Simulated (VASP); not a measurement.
# Si2Mo (I4/mmm) in VASP: further runs, part 2 of 2

VASP 6.6.1. The steps go on from the part before.

## 3. Equation of state, RPBE+D3(BJ) (atoms moved at random, drawn with an rms of 0.05 Å)

run.py reads:

```python
from ase import Atoms
from ase.calculators.vasp import Vasp
from ase.eos import EquationOfState
from ase.io import Trajectory
from ase.units import GPa

atoms = Atoms(
    ['Mo', 'Si', 'Si'],
    cell=[[-1.6, 1.6, 3.9305], [1.6, -1.6, 3.9305], [1.6, 1.6, -3.9305]],
    scaled_positions=[[-0.012864, -0.000714, -0.018643], [0.66361, 0.660088, -0.014347], [0.357452, 0.342267, 0.018302]],
    pbc=True,
)
calc = Vasp(
    directory='calc',
    xc='rpbe',
    pp='PBE',
    setups='materialsproject',
    prec='Accurate',
    encut=520,
    ediff=1e-06,
    ismear=-5,
    sigma=0.01,
    lreal=False,
    lasph=True,
    nelm=60,
    algo='Normal',
    isif=2,
    lwave=False,
    lcharg=False,
    ivdw=12,
    kpts=[4, 4, 4],
    gamma=True,
)
atoms.calc = calc
cell = atoms.cell.copy()
volumes, energies = [], []
traj = Trajectory('eos.traj', 'w')
for x in [0.94, 0.96, 0.98, 1.0, 1.02, 1.04, 1.06]:
    atoms.set_cell(cell * x ** (1 / 3), scale_atoms=True)
    volumes.append(atoms.get_volume())
    energies.append(atoms.get_potential_energy())
    traj.write(atoms)
    print(f'{x:5.2f} {volumes[-1]:12.5f} {energies[-1]:14.6f}')

v0, e0, B = EquationOfState(volumes, energies, eos='murnaghan').fit()
print(f'V0 = {v0:.4f} A^3, E0 = {e0:.6f} eV, B = {B / GPa:.2f} GPa')
```

Potentials or basis: VASP PAW PBE potentials, release 64 (Mo_pv, Si).

Command:

```bash
> python run.py
```

What it wrote:

```text
0.94     37.83342     -31.093016
 0.96     38.63839     -30.982816
 0.98     39.44335     -30.851134
 1.00     40.24832     -30.700365
 1.02     41.05329     -30.532688
 1.04     41.85825     -30.350137
 1.06     42.66322     -30.154457
<dir> UserWarning: The minimum volume of your fit is not in your volumes.  You may not have a minimum in your dataset!
  warnings.warn(
V0 = 35.2521 A^3, E0 = -31.262086 eV, B = 330.39 GPa
```

OUTCAR:

```text
ENCUT = 520.000000
   EDIFF = 1.00e-06
   GGA = RP
   PREC = Accurate
   ISIF = 2
   ISMEAR = -5
   NELM = 60
   IVDW = 12
   LASPH = .TRUE.
   LREAL = .FALSE.
 IVDW          = 12

 ion  position               nearest neighbor table
   1  0.987  0.999  0.981-   3 2.57   3 2.59   2 2.63   2 2.66   2 2.67   2 2.67   2 2.70   3 2.70
                             3 2.71   3 2.72
   2  0.664  0.660  0.986-   3 2.62   3 2.63   1 2.63   1 2.66   3 2.66   1 2.67   1 2.67   1 2.70
                             3 2.71   3 2.75
   3  0.357  0.342  0.018-   1 2.57   1 2.59   2 2.62   2 2.63   2 2.66   1 2.70   2 2.71   1 2.71
                             1 2.72   2 2.75

  LATTYP: Found a body centered tetragonal cell.
 ALAT       =     3.2627610318
 C/A-ratio  =     2.4565625000

  Lattice vectors:

 A1 = (  -1.6313805159,   1.6313805159,   4.0075881985)
 A2 = (   1.6313805159,  -1.6313805159,   4.0075881985)
 A3 = (   1.6313805159,   1.6313805159,  -4.0075881985)

Analysis of symmetry for initial positions (statically):
=====================================================================
 Subroutine PRICEL returns:
 Original cell was already a primitive cell.

 Routine SETGRP: Setting up the symmetry group for a
 body centered tetragonal supercell.

 Subroutine GETGRP returns: Found  1 space group operations
 (whereof  1 operations were pure point group operations)
 out of a pool of 16 trial point group operations.

The static configuration has the point symmetry C_1 .

Analysis of symmetry for dynamics (positions and initial velocities):
=====================================================================
 Subroutine PRICEL returns:
 Original cell was already a primitive cell.

 Routine SETGRP: Setting up the symmetry group for a
 body centered tetragonal supercell.

 Subroutine GETGRP returns: Found  1 space group operations
 (whereof  1 operations were pure point group operations)
 out of a pool of 16 trial point group operations.

The dynamic configuration has the point symmetry C_1 .

 Subroutine INISYM returns: Found  1 space group operations
 (whereof  1 operations are pure point group operations),
 and found     1 'primitive' translations

----------------------------------------------------------------------------------------

                                     Primitive cell

  volume of cell :      42.6632

  direct lattice vectors                    reciprocal lattice vectors
    -1.631380516  1.631380516  4.007588199     0.000000000  0.306488888  0.124763318
     1.631380516 -1.631380516  4.007588199     0.306488888  0.000000000  0.124763318
[... 105 lines left out ...]
   EFERMI_NEDOS =   21; number of points for ismear=-14 and -15
   IALGO  =     38    algorithm
   IMIX   =      4    mixing-type and parameters
     AMIX     =   0.40;   BMIX     =  1.00
     AMIX_MAG =   1.60;   BMIX_MAG =  1.00
  volume/ion in A,a.u.               =      14.22        95.97
  Fermi-wavevector in a.u.,A,eV,Ry     =   1.271746  2.403251 22.005209  1.617337
  Thomas-Fermi vector in A             =   2.404662
   LORBIT       =      0    0 simple, 1 ext, 2 COOP (PROOUT), +10 PAW based schemes
   GGA     = RP    functional components
   LHFCALC =     F    Hartree Fock is set to
   AEXX    =    0.0000 exact exchange contribution
   IVDW    =    12    specifies the selected vdW correction
   LEPSILON=     F    determine dielectric tensor
   LRPA    =     F    only Hartree local field effects (RPA)
 non-spin polarized calculation
 Fermi weights with tetrahedron method with Bloechl corrections
  energy-cutoff  :      520.00
  volume of cell :       42.66
 maximum number of plane-waves:      1168
 NGX is ok and might be reduce to    36
   NGX = 17   NGY = 17   NGZ = 17

 number of electron      20.0000001 magnetization

 Free energy of the ion-electron system (eV)
  ---------------------------------------------------
  ext. energy  EPLUGINS =         0.00000000
  ---------------------------------------------------
  free energy    TOTEN  =       -21.95987396 eV

  energy without entropy =      -21.95987396  energy(sigma->0) =      -21.95987396

 E-fermi :  11.3970     XC(G=0): -12.0782

 val. band max:       11.7144627186   @ k =  -0.2500  -0.2500   0.2500
 cond. band min:      10.9198089002   @ k =   0.5000   0.5000   0.5000
 fundamental gap:     -0.7946538184
 Fermi energy:        11.3970362353

 k-point     1 :       0.0000    0.0000    0.0000
  band No.  band energies     occupation
      1     -23.5896      2.00000
      2     -23.5289      2.00000
      3     -23.5192      2.00000
      4      -1.6611      2.00000
      5       5.2646      2.00000
      6       7.7917      2.00000
      7       8.5279      2.00000
      8       8.8776      2.00000
      9       8.9212      2.00000
     10      11.6654      1.66468
     11      14.0992      0.00000
     12      14.5402      0.00000
     13      14.7153      0.00000
     14      14.7647      0.00000
[... 377 lines left out ...]
      1     -23.7036      2.00000
      2     -23.7010      2.00000
      3     -23.5420      2.00000
      4       2.4721      2.00000
      5       5.0382      2.00000
      6       5.8966      2.00000
      7       6.1701      2.00000
      8       7.1368      2.00000
      9       8.4761      2.00000
     10      10.0707      2.00000
     11      13.4708      0.00000
     12      13.7935      0.00000
     13      14.2207      0.00000
     14      14.4996      0.00000

 [... further k-points ...]

------------------------ aborting loop because EDIFF is reached ----------------------------------------

 Edisp (eV)   -8.19458

 E8    (eV) :    -5.3205

  FORCE on cell =-STRESS in cart. coord.  units (eV):
  Direction    XX          YY          ZZ          XY          YZ          ZX
  --------------------------------------------------------------------------------------
  -------------------------------------------------------------------------------------
  Total     -10.37859   -10.89731   -10.84919     0.05007     0.15705     0.05795
  in kB    -389.75816  -409.23839  -407.43124     1.88039     5.89797     2.17630
  external pressure =     -402.14 kB  Pullay stress =        0.00 kB

 VOLUME and BASIS-vectors are now :
 -----------------------------------------------------------------------------
  energy-cutoff  :      520.00
  volume of cell :       42.66
      direct lattice vectors                 reciprocal lattice vectors
    -1.631380516  1.631380516  4.007588199     0.000000000  0.306488888  0.124763318
     1.631380516 -1.631380516  4.007588199     0.306488888  0.000000000  0.124763318
     1.631380516  1.631380516 -4.007588199     0.306488888  0.306488888  0.000000000

 POSITION                                       TOTAL-FORCE (eV/Angst)
 -----------------------------------------------------------------------------------
      1.62079      1.58115      4.02789        -0.003280      0.607589      0.268964
      1.60223      1.61372      1.35475         0.187266      0.094878     -0.086434
      0.00509      0.05463      2.73084        -0.183987     -0.702468     -0.182530
 -----------------------------------------------------------------------------------
    total drift:                               -0.000008      0.000096     -0.000026

  FREE ENERGIE OF THE ION-ELECTRON SYSTEM (eV)
  ---------------------------------------------------
  free  energy   TOTEN  =       -30.1544568020 eV

  energy  without entropy=      -30.1544568020  energy(sigma->0) =      -30.15445680
```

INCAR:

```text
ENCUT = 520.000000
SIGMA = 0.010000
EDIFF = 1.00e-06
ALGO = Normal
GGA = RP
PREC = Accurate
ISIF = 2
ISMEAR = -5
NELM = 60
IVDW = 12
LASPH = .TRUE.
LCHARG = .FALSE.
LWAVE = .FALSE.
LREAL = .FALSE.
```

Run time: 3.9 min. Hardware: 1 thread of Intel Xeon Platinum 8488C (Sapphire Rapids), shared host; peak memory 0.21 GiB.

These settings aren't checked as converged (typed here: k = 4 × 4 × 4; ISMEAR = -5; SIGMA = 0.01): the numbers below hold their error.

What came out:

- Equilibrium volume: 11.73 Å³/atom (rough: see the caveat)
- Bulk modulus at fixed shape and positions: 316 GPa (rough)

Caveat: the k mesh is coarse (spacing up to 0.69 Å⁻¹), so the values aren't converged; the minimum lies near or beyond the end of the volumes run; the cell was scaled at fixed shape and fractional positions, which overstates the stiffness of a crystal with free parameters, most of all of layers and chains; the PAW data sets were made with another functional, which shifts forces and pressure a little.
